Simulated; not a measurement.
The following input was run with an electronic-structure code.

```yaml
crystal:
  lattice:
    - [0.0, 3.937953401, 4.3354033386]
    - [2.3201138116, 0.0, 4.3354033386]
    - [2.3201138116, 3.937953401, 0.0]
  atoms:
    - { symbol: Al, position: [0.0794943084, 0.4205056916, 0.0794943084] }
    - { symbol: Al, position: [0.4205056916, 0.0794943084, 0.4205056916] }
    - { symbol: Al, position: [0.1705056916, 0.8294943084, 0.1705056916] }
    - { symbol: Al, position: [0.8294943084, 0.1705056916, 0.8294943084] }
    - { symbol: Ru, position: [0.75, 0.75, 0.75] }
    - { symbol: Ru, position: [0.5, 0.5, 0.5] }
basis:
  ecutwfc: 420
kpoints:
  mp_grid: { grid: [10, 10, 10] }
hamiltonian:
  xc: pbe
scf:
  occupations: { method: gaussian, width: 0.01 }
output:
  forces: true
  stress: true
  eigenvalues: true
relax:
  adjacent_minimum: "off"
  f_tol: 0.01
  max_steps: 30
  cell: { stress_tol: 0.1, fix: [volume] }
```

Launched with
```bash
dft run input.yaml --threads 1 --pin off --max-ram 2560MiB --backend cpu --events-out ev --progress --plain --runs-dir out
```

Computed with DFT PBE, scalar-relativistic, plane waves, PAW.

Part of what the program printed, abridged (iterations and final results):

```
SCF iter   1: F=—  HF=-13911.371240 eV  |F-HF|=—  |Δ(HF+E_count)|=         —  Δρ=3.92e-3  dr2=9.23e-3  ethr=1.77e-3  ⟨swp⟩=7.3  Hψ=22997  notcnv=0
SCF iter   2: F=—  HF=-13911.370236 eV  |F-HF|=—  |Δ(HF+E_count)|=   1.00e-3  Δρ=1.71e-3  dr2=9.32e-4  ethr=2.10e-5  ⟨swp⟩=2.3  Hψ=9400  notcnv=0  defer=248
SCF iter   3: F=—  HF=-13911.370439 eV  |F-HF|=—  |Δ(HF+E_count)|=   2.04e-4  Δρ=4.14e-4  dr2=4.17e-5  ethr=2.12e-6  ⟨swp⟩=2.5  Hψ=7874  notcnv=0  defer=248
SCF iter   4: F=—  HF=-13911.370437 eV  |F-HF|=—  |Δ(HF+E_count)|=   2.37e-6  Δρ=2.99e-5  dr2=5.92e-7  ethr=9.48e-8  ⟨swp⟩=2.0  Hψ=7125  notcnv=0  defer=248
SCF iter   5: F=-13911.370437 eV  HF=-13911.370437 eV  |F-HF|=2.14e-9  |Δ(HF+E_count)|=   1.67e-8  Δρ=7.76e-6  dr2=2.22e-8  ethr=1.35e-9  ⟨swp⟩=2.0  Hψ=7922  notcnv=0  defer=248
SCF iter   6: F=-13911.370437 eV  HF=-13911.370437 eV  |F-HF|=1.00e-10  |Δ(HF+E_count)|=   3.19e-9  Δρ=1.37e-6  dr2=5.83e-10  ethr=5.04e-11  ⟨swp⟩=5.7  Hψ=18422  notcnv=0
SCF 1 converged in 6 iterations: F = -13911.370437 eV  dr2 = 5.83e-10
relax step   1: F+E_penalty+E_count = -13911.37043707 eV  Δ(F+E_penalty+E_count) = +0.000e0 eV  max|allowed force component| = 4.253e-2 eV/Å  Δτ_max = 0.0000 Å  P = +11.911 GPa  Ω = 79.221 Å³  fix = [volume]  reactions: volume +11.911 GPa (6 SCF iters, dr2 threshold 1.00e-7 eV, accepted)
Basis set: ecut = 420 eV, 1553 PW (Γ), exchange–correlation on 80×72×64 points (8 copies of the dense FFT grid, shifted against one another)
Initial density: handed on by an earlier stage of this run
Initial wavefunctions: those handed on with the density
SCF iter   1: F=—  HF=-13911.371044 eV  |F-HF|=—  |Δ(HF+E_count)|=         —  Δρ=2.69e-4  dr2=6.81e-5  ethr=1.58e-7  ⟨swp⟩=2.4  Hψ=24647  notcnv=0
SCF iter   2: F=—  HF=-13911.370998 eV  |F-HF|=—  |Δ(HF+E_count)|=   4.62e-5  Δρ=1.01e-4  dr2=6.12e-6  ethr=1.55e-7  ⟨swp⟩=2.3  Hψ=7103  notcnv=0
SCF iter   3: F=-13911.370997 eV  HF=-13911.370997 eV  |F-HF|=2.06e-8  |Δ(HF+E_count)|=   1.31e-6  Δρ=1.91e-5  dr2=1.63e-7  ethr=1.39e-8  ⟨swp⟩=1.4  Hψ=5780  notcnv=0
SCF iter   4: F=-13911.370997 eV  HF=-13911.370997 eV  |F-HF|=2.69e-10  |Δ(HF+E_count)|=   1.69e-9  Δρ=2.98e-6  dr2=2.35e-9  ethr=3.70e-10  ⟨swp⟩=2.5  Hψ=7884  notcnv=0
SCF iter   5: F=-13911.370997 eV  HF=-13911.370997 eV  |F-HF|=1.06e-10  |Δ(HF+E_count)|=  7.39e-10  Δρ=5.77e-7  dr2=1.80e-10  ethr=5.34e-12  ⟨swp⟩=2.2  Hψ=7979  notcnv=0
SCF iter   6: F=-13911.370997 eV  HF=-13911.370997 eV  |F-HF|=1.82e-12  |Δ(HF+E_count)|=  1.82e-11  Δρ=7.96e-8  dr2=4.01e-12  ethr=1.00e-12  ⟨swp⟩=1.0  Hψ=13826  notcnv=0
SCF 2 converged in 6 iterations: F = -13911.370997 eV  dr2 = 4.01e-12
relax step   2: F+E_penalty+E_count = -13911.37099685 eV  Δ(F+E_penalty+E_count) = -5.598e-4 eV  max|allowed force component| = 3.873e-3 eV/Å  Δτ_max = 0.0026 Å  P = +11.839 GPa  Ω = 79.221 Å³  energy of the carried Pulay correction = +2.291e-17 eV  fix = [volume]  reactions: volume +11.839 GPa (6 SCF iters, dr2 threshold 6.00e-7 eV, accepted)
SCF iter   1: F=—  HF=-13911.371069 eV  |F-HF|=—  |Δ(HF+E_count)|=         —  Δρ=8.57e-5  dr2=9.56e-6  ethr=1.81e-8  ⟨swp⟩=2.0  Hψ=24185  notcnv=0
SCF iter   2: F=—  HF=-13911.371037 eV  |F-HF|=—  |Δ(HF+E_count)|=   3.17e-5  Δρ=2.48e-5  dr2=3.89e-7  ethr=1.81e-8  ⟨swp⟩=2.2  Hψ=6845  notcnv=0
SCF iter   3: F=-13911.371037 eV  HF=-13911.371037 eV  |F-HF|=4.26e-9  |Δ(HF+E_count)|=   8.68e-8  Δρ=7.53e-6  dr2=2.56e-8  ethr=8.83e-10  ⟨swp⟩=2.1  Hψ=6964  notcnv=0
SCF iter   4: F=-13911.371037 eV  HF=-13911.371037 eV  |F-HF|=2.51e-10  |Δ(HF+E_count)|=  3.98e-10  Δρ=9.01e-7  dr2=4.50e-10  ethr=5.82e-11  ⟨swp⟩=2.2  Hψ=7781  notcnv=0
SCF iter   5: F=-13911.371037 eV  HF=-13911.371037 eV  |F-HF|=3.64e-12  |Δ(HF+E_count)|=  3.64e-12  Δρ=1.91e-7  dr2=1.94e-11  ethr=1.02e-12  ⟨swp⟩=2.1  Hψ=7778  notcnv=0
SCF iter   6: F=-13911.371037 eV  HF=-13911.371037 eV  |F-HF|=7.28e-12  |Δ(HF+E_count)|=  5.46e-12  Δρ=3.12e-8  dr2=7.25e-13  ethr=1.00e-12  ⟨swp⟩=1.1  Hψ=10290  notcnv=0
SCF 3 converged in 6 iterations: F = -13911.371037 eV  dr2 = 7.25e-13
relax step   3: F+E_penalty+E_count = -13911.37103697 eV  Δ(F+E_penalty+E_count) = -4.012e-5 eV  max|allowed force component| = 9.306e-4 eV/Å  Δτ_max = 0.0005 Å  P = +11.834 GPa  Ω = 79.221 Å³  energy of the carried Pulay correction = +2.291e-17 eV  fix = [volume]  reactions: volume +11.834 GPa (6 SCF iters, dr2 threshold 6.66e-8 eV, accepted)
Initial wavefunctions: pseudopotential atomic-orbital guess (no wavefunctions were taken with the density)
SCF iter   1: F=—  HF=-13911.371066 eV  |F-HF|=—  |Δ(HF+E_count)|=         —  Δρ=4.98e-6  dr2=2.24e-9  ethr=1.13e-7  ⟨swp⟩=3.0  Hψ=35361  notcnv=0
SCF iter   2: F=—  HF=-13911.371036 eV  |F-HF|=—  |Δ(HF+E_count)|=   2.99e-5  Δρ=2.28e-6  dr2=4.77e-10  ethr=5.10e-12  ⟨swp⟩=3.0  Hψ=10177  notcnv=0
SCF iter   3: F=-13911.371036 eV  HF=-13911.371036 eV  |F-HF|=5.84e-10  |Δ(HF+E_count)|=   3.11e-9  Δρ=8.48e-7  dr2=3.92e-11  ethr=1.08e-12  ⟨swp⟩=2.5  Hψ=7779  notcnv=0
SCF iter   4: F=-13911.371036 eV  HF=-13911.371036 eV  |F-HF|=1.82e-12  |Δ(HF+E_count)|=  5.86e-10  Δρ=1.07e-7  dr2=8.28e-13  ethr=1.00e-12  ⟨swp⟩=1.0  Hψ=4788  notcnv=0
SCF iter   5: F=-13911.371036 eV  HF=-13911.371036 eV  |F-HF|=1.82e-12  |Δ(HF+E_count)|=  5.46e-12  Δρ=1.64e-8  dr2=1.53e-13  ethr=1.00e-12  ⟨swp⟩=1.0  Hψ=4788  notcnv=0
SCF iter   6: F=-13911.371036 eV  HF=-13911.371036 eV  |F-HF|=3.64e-12  |Δ(HF+E_count)|=  3.64e-12  Δρ=2.56e-9  dr2=4.89e-15  ethr=1.00e-12  ⟨swp⟩=1.0  Hψ=4788  notcnv=0
SCF iter   7: F=-13911.371036 eV  HF=-13911.371036 eV  |F-HF|=1.82e-12  |Δ(HF+E_count)|=  7.28e-12  Δρ=8.04e-10  dr2=4.68e-16  ethr=1.00e-12  ⟨swp⟩=1.6  Hψ=10417  notcnv=0
SCF 4 converged in 7 iterations: F = -13911.371036 eV  dr2 = 4.68e-16
SCF converged after 7 iterations
Free energy (F): -13911.371036 eV
Harris-Foulkes:  -13911.371036 eV  (|F-HF|=1.82e-12)
Internal energy: -13911.371036 eV  (E = F + TS)
E sigma→0 (E₀):  -13911.371036 eV
Fermi energy:    14.936829 eV
--- Per-component energies (eV) ---
  E_band       = -260.883823
  E_kinetic    = 1139.454687
  E_local      = -4130.614947  (includes V_loc(G=0)·N_el)
  E_nonlocal   = 729.809975
  E_hartree    = 1533.157651
  E_xc         = -548.094665
  E_vxc        = -604.830605  (∫ρ·V_xc dr)
  E_paw        = -8793.666160  (= ΣΔE_a)
  E_vpaw       = -461.017880  (= ΣTr[D̂ρ^β])
  E_aug_tail   = -0.000356  (compensation charges beyond the density's cutoff)
  E_ewald      = -3841.417221
  E_smearing   =  0.000000  (= −TS)
--- Forces (eV/Å), atoms counted from 1 ---
  atom   1  Al     0.00000000     0.00093864     0.00000000
  atom   2  Al     0.00000000    -0.00093864     0.00000000
  atom   3  Al     0.00000000    -0.00093864     0.00000000
  atom   4  Al     0.00000000     0.00093864     0.00000000
  atom   5  Ru     0.00000000     0.00000000     0.00000000
  atom   6  Ru     0.00000000     0.00000000     0.00000000
--- Stress (GPa, compression-positive) ---
       11.848654       0.000000       0.000000
        0.000000      11.839832       0.000000
        0.000000       0.000000      11.812217
  P = ⅓ Tr σ = 11.8336 GPa (118.336 kbar)
--- Band table (eV; the first three rows and the last of 171) ---
  k-point 0: bands = ["-57.7344", "-57.7192", "-27.8906", "-27.8039", "-27.7909", "-27.7496", "-27.7365", "-27.7261", "3.5594", "8.4464", "9.9875", "10.0562", "10.5694", "11.1153", "11.2958", "11.3004", "11.4412", "11.8203", "12.8020", "13.5794", "13.6961", "14.8816", "16.6529", "17.2185", "17.3297", "17.6174", "17.7654", "18.4479"]
  k-point 1: bands = ["-57.7342", "-57.7195", "-27.8895", "-27.8077", "-27.7886", "-27.7497", "-27.7365", "-27.7263", "3.6816", "8.4523", "9.6280", "10.0959", "10.2985", "11.2561", "11.3072", "11.4937", "11.6600", "11.8803", "12.7145", "13.5169", "13.6813", "14.3639", "16.5398", "16.7321", "17.2816", "17.5125", "17.7546", "18.7405"]
  k-point 2: bands = ["-57.7333", "-57.7202", "-27.8863", "-27.8150", "-27.7858", "-27.7493", "-27.7368", "-27.7265", "4.0425", "8.4165", "9.0369", "9.8585", "10.2894", "11.1755", "11.2643", "11.6635", "11.8483", "12.3829", "12.6380", "13.2713", "13.4821", "13.7105", "15.8384", "16.5975", "17.1533", "17.2348", "18.2615", "19.0077"]
  k-point 170: bands = ["-57.7267", "-57.7267", "-27.8425", "-27.8425", "-27.7854", "-27.7854", "-27.7229", "-27.7229", "5.5306", "5.5306", "9.4920", "9.4920", "10.9707", "10.9707", "11.2310", "11.2310", "12.4884", "12.4884", "13.2063", "13.2063", "13.5323", "13.5323", "17.2190", "17.2190", "17.4991", "17.4991", "18.5892", "18.5892"]
--- Relaxed structure (3 steps of the walk, 3 accepted, 1 SCFs on fresh bases) ---
  F+E_penalty+E_count = -13911.37103597 eV   max|allowed force component| = 9.386e-4 eV/Å   (the final SCF, on the basis selected at the relaxed cell)
  cell:  # Å, volume = 79.2208 Å³
    - [0.0, 3.93161689, 4.34132573]
    - [2.32068290, 0.0, 4.34132573]
    - [2.32068290, 3.93161689, 0.0]
  atoms:
    - { symbol: Al, position: [0.07988709, 0.42011290, 0.07988709] }
    - { symbol: Al, position: [0.42011290, 0.07988709, 0.42011290] }
    - { symbol: Al, position: [0.17011290, 0.82988709, 0.17011290] }
    - { symbol: Al, position: [0.82988709, 0.17011290, 0.82988709] }
    - { symbol: Ru, position: [0.75000000, 0.74999999, 0.75] }
    - { symbol: Ru, position: [0.49999999, 0.5, 0.5] }
```

The relaxation met its thresholds.

It took 70 s on 1 thread of Intel(R) Xeon(R) Platinum 8488C (Sapphire Rapids), on a shared host, peak memory 0.64 GiB.